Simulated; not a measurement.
# ¹⁷O NMR of the central transition in Ba₄Ta₂O₉

Cell: a Materials Project structure (computed, not necessarily an observed phase), taken as it stands.

Space group P-3c1 (No. 165); a = 6.2648, c = 15.9312 Å, γ = 120.00°.

```
site  Wyckoff  site symmetry       x       y       z
 Ba1       4d            3..  0.3333  0.6667  0.5322
 Ba2       4d            3..  0.3333  0.6667  0.7947
  Ta       4c            3..  0.0000  0.0000  0.6525
 O13       6f            .2.  0.0000  0.7649  0.2500
 O14      12g              1  0.0363  0.7423  0.9025
```

One atom of each set is listed.

All values are calculated (DFT, PBE, plane waves and PAW, scalar-relativistic, 420 eV cutoff, Γ-centred 4×4×2 k-points, Fermi–Dirac smearing 0.02 eV), not measured.

¹⁷O has I = 5/2 and Q = -25.58 mb (Pyykkö 2018); at 16.4 T its Larmor frequency is ν₀ = 94.7 MHz. Only the quadrupole interaction is simulated: positions count from each site's isotropic chemical shift, and J coupling is left out, as are shift anisotropy and dipolar coupling, which fast spinning averages.

**Question.** What does the ¹⁷O spectrum (fast magic-angle spinning) show for each site?

**Answer.** 

```json
{"site": "O13", "first shell": "2 Ta at 2.14 Å, 2 Ba at 2.56 Å", "C_Q (MHz)": "2.30", "η": "0.43", "P_Q (MHz)": "2.37", "δ_QIS (ppm)": "-3.76", "breadth (kHz)": "0.826"}
{"site": "O14", "first shell": "1 Ta at 1.95 Å; also 3 Ba at 2.66–2.97 Å", "C_Q (MHz)": "1.01", "η": "0.43", "P_Q (MHz)": "1.04", "δ_QIS (ppm)": "-0.722", "breadth (kHz)": "0.159"}
```

δ_QIS = −(ν_Q²/30ν₀²)[I(I+1) − 3/4](1 + η²/3) × 10⁶ ppm with ν_Q = 3|C_Q|/[2I(2I−1)]; it falls as 1/B₀² in ppm, and the breadth as 1/B₀ in kHz.

Without spin–orbit coupling the gradients at and beside Ta can be off by some per cent, at some sites by more.

The run took 65 s of wall time (65 s of CPU time) and 1.2 GiB at its peak, on 1 thread of Arm Neoverse V2 (aarch64; 8 cores open to the job, memory cap 2.5 GiB, no GPU), a shared host with a load of 0.7 a core.
